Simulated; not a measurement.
A plane-wave DFT run (scalar-relativistic PAW potentials unless the input names others): input and command.

```yaml
crystal:
  lattice:
    - [0.0, 2.8016907859, 2.8016907859]
    - [2.8016907859, 0.0, 2.8016907859]
    - [2.8016907859, 2.8016907859, 0.0]
  atoms:
    - { symbol: Ga, position: [0.0, 0.0, 0.0] }
    - { symbol: As, position: [0.75, 0.75, 0.75] }
basis:
  ecutwfc: 420
kpoints:
  mp_grid: { grid: [1, 1, 1] }
hamiltonian:
  xc: lda
scf:
  occupations: { method: gaussian, width: 0.02 }
  max_iter: 75
output:
  forces: true
  eigenvalues: true
  stress: true
```

```bash
dft run input.yaml --threads 4 --pin off --max-ram 8192MiB --backend cpu --events-out ev --progress --plain --runs-dir out
```

Abridged log:
```
Basis set: ecut = 420 eV, 869 PW (Γ)
Bands: 18, of which v1, the nominal top of the filled ones, is band 14 counted from 1 (13 counted from 0)
Symmetry: 24 space group operations
k-points: 1
SCF iter   1: F=—  HF=-8463.825869 eV  |F-HF|=—  |Δ(HF+E_count)|=         —  Δρ=7.80e-2  dr2=3.68e0  ethr=1.77e-3  ⟨swp⟩=5.0  Hψ=84  notcnv=0
SCF iter   2: F=—  HF=-8462.880548 eV  |F-HF|=—  |Δ(HF+E_count)|=   9.45e-1  Δρ=3.37e-2  dr2=6.84e-1  ethr=1.77e-3  ⟨swp⟩=3.0  Hψ=48  notcnv=0
SCF iter   3: F=—  HF=-8462.692426 eV  |F-HF|=—  |Δ(HF+E_count)|=   1.88e-1  Δρ=1.26e-2  dr2=7.52e-2  ethr=1.77e-3  ⟨swp⟩=3.0  Hψ=39  notcnv=0
SCF iter   4: F=—  HF=-8462.693271 eV  |F-HF|=—  |Δ(HF+E_count)|=   8.45e-4  Δρ=7.56e-3  dr2=3.55e-2  ethr=2.69e-4  ⟨swp⟩=3.0  Hψ=39  notcnv=0
SCF iter   5: F=—  HF=-8462.678561 eV  |F-HF|=—  |Δ(HF+E_count)|=   1.47e-2  Δρ=2.77e-3  dr2=5.13e-3  ethr=1.27e-4  ⟨swp⟩=2.0  Hψ=31  notcnv=0
SCF iter   6: F=—  HF=-8462.678039 eV  |F-HF|=—  |Δ(HF+E_count)|=   5.21e-4  Δρ=1.54e-3  dr2=1.01e-3  ethr=1.83e-5  ⟨swp⟩=2.0  Hψ=36  notcnv=0
SCF iter   7: F=—  HF=-8462.678907 eV  |F-HF|=—  |Δ(HF+E_count)|=   8.68e-4  Δρ=4.22e-4  dr2=1.03e-4  ethr=3.61e-6  ⟨swp⟩=3.0  Hψ=26  notcnv=0
SCF iter   8: F=—  HF=-8462.679091 eV  |F-HF|=—  |Δ(HF+E_count)|=   1.83e-4  Δρ=1.30e-4  dr2=5.90e-6  ethr=3.66e-7  ⟨swp⟩=2.0  Hψ=28  notcnv=0
SCF iter   9: F=—  HF=-8462.679089 eV  |F-HF|=—  |Δ(HF+E_count)|=   1.18e-6  Δρ=1.16e-4  dr2=2.60e-6  ethr=2.11e-8  ⟨swp⟩=2.0  Hψ=28  notcnv=0
SCF iter  10: F=—  HF=-8462.679089 eV  |F-HF|=—  |Δ(HF+E_count)|=   9.08e-8  Δρ=4.58e-5  dr2=4.08e-7  ethr=9.30e-9  ⟨swp⟩=1.0  Hψ=18  notcnv=0
SCF iter  11: F=-8462.679089 eV  HF=-8462.679089 eV  |F-HF|=1.03e-8  |Δ(HF+E_count)|=   4.45e-8  Δρ=1.22e-5  dr2=3.40e-8  ethr=3.57e-10  ⟨swp⟩=4.0  Hψ=65  notcnv=0
SCF 1 converged in 11 iterations: F = -8462.679089 eV  dr2 = 3.40e-8
SCF converged after 11 iterations
Free energy (F): -8462.679089 eV
Harris-Foulkes:  -8462.679089 eV  (|F-HF|=1.03e-8)
Internal energy: -8462.676956 eV  (E = F + TS)
E sigma→0 (E₀):  -8462.678023 eV
Entropy (-TS):   -0.002134 eV (-1.067 meV/atom)
Fermi energy:    9.471824 eV
--- Forces (eV/Å), atoms counted from 1 ---
  atom   1  Ga     0.00000000     0.00000000     0.00000000
  atom   2  As     0.00000000     0.00000000     0.00000000
--- Stress (GPa, compression-positive) ---
       47.937178       0.000000       0.000000
        0.000000      47.937178       0.000000
        0.000000       0.000000      47.937178
  P = ⅓ Tr σ = 47.9372 GPa (479.372 kbar)
```

Problem. What is wrong with this input?

Solution. The fault is one k-point for a small cell (kpoints.mp_grid.grid: [12, 12, 12] → [1, 1, 1], the first being the value of the sound run). Setting it back cures it. The run converged all the same, with an energy at zero smearing 9.3 eV/atom above the reference's, pressure 47.94 GPa, largest force 0.000 eV/Å, gap on the mesh 0.07 eV, so convergence alone doesn't show that an input is right. A reference run on usual settings, whose relaxation ended at this geometry, converged, and the end of its own relaxation has pressure -0.01 GPa, largest force 0.000 eV/Å, gap on the mesh 0.49 eV.

The run took 0.64 s on 4 threads of Intel(R) Xeon(R) Processor @ 2.70GHz (shared host), peak memory 0.3 GiB.